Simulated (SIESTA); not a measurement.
SrNbO3 in SIESTA: the effect of functional

SrNbO3:

```
Nb Sr O
1.0
     4.06969    0.00000    0.00000
     0.00000    4.06969    0.00000
     0.00000    0.00000    4.06969
Nb Sr O
1 1 3
Direct
  0.00000 0.00000 0.00000
  0.50000 0.50000 0.50000
  0.50000 0.00000 0.00000
  0.00000 0.00000 0.50000
  0.00000 0.50000 0.00000
```

The cell comes from a database or a generator and needn't be the stable form of this composition.

Alike in all runs:

- Program: SIESTA 5.4.2
- Task: band structure
- Basis: DZP (energy shift 0.003 Ry; two zetas on semicore shells; d shell added on Sr)
- Grid cutoff: 800 Ry
- Energy shift: 0.003 Ry
- k mesh: 7 × 7 × 7
- Occupations: fermi-dirac, width 0.05 eV
- Spin: no spin polarisation

| functional | potentials or basis | pressure (GPa) |
| --- | --- | --- |
| AM05 | PseudoDojo 0.4 standard (PBEsol files) | -2.6 |
| BLYP | PseudoDojo 0.4 standard (PBE files) | ? |
| vdW-DF-cx | PseudoDojo 0.4 standard (PBE files) | -2.1 |

Problem. What does the run with functional BLYP give?

Solution. Pressure 8.0 GPa.

Caveats: the potentials were made for another functional, which shifts forces and pressure; the basis of atomic orbitals isn't converged, which shifts pressures, moduli and gaps; an odd number of electrons without spin polarisation forces a metal; a magnetic or distorted state may lie lower.

Wall-clock times with 5 atoms in the input: AM05 band structure, 6.4 min; BLYP band structure, 6.5 min; vdW-DF-cx band structure, 9.4 min. They ran on one thread of Intel Xeon at 2.5 GHz (Skylake/Cascade Lake). Launch command of the longest: `siesta < SrNbO3.fdf > SrNbO3.out 2>&1`. Each time covers all that its run computed. The hosts were shared, so the times are rough.
